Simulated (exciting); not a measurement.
## B2W: equation of state with PBEsol

Crystal: B2W.

```
W B
1.0
     3.02000    0.00000    0.00000
    -1.51000    2.61540    0.00000
     0.00000    0.00000    3.05000
W B
1 2
Direct
  0.00000 0.00000 0.00000
  0.66667 0.33333 0.50000
  0.33333 0.66667 0.50000
```

```
Program                                  : exciting sodium
Task                                     : equation of state
Functional                               : PBEsol
Potentials or basis                      : all-electron LAPW+lo, shipped species files, valence relativity iora*
rgkmax                                   : 7
k mesh                                   : 10 × 10 × 9
Occupations                              : fermi-dirac, width 0.05 eV
Spin                                     : no spin polarisation
gmaxvr (cutoff of density and potential) : 14 1/bohr
lmaxapw (and lmaxmat)                    : 10
lmaxvr                                   : 8
nempty                                   : 16
Valence relativity                       : iora*
Muffin-tin radii                         : W 2.3, B 1.45 bohr
```

- Equilibrium volume: outside the volumes run

Energy against volume, from the lowest point:
```csv
volume (Å³/atom),energy (meV/atom)
7.548,187.78
7.709,131.63
8.030,51.97
8.191,26.48
8.351,9.39
8.512,0.00
```

Caveat: the minimum lies near or beyond the end of the volumes run. The run has no spin-orbit coupling, so splittings on W are missing.
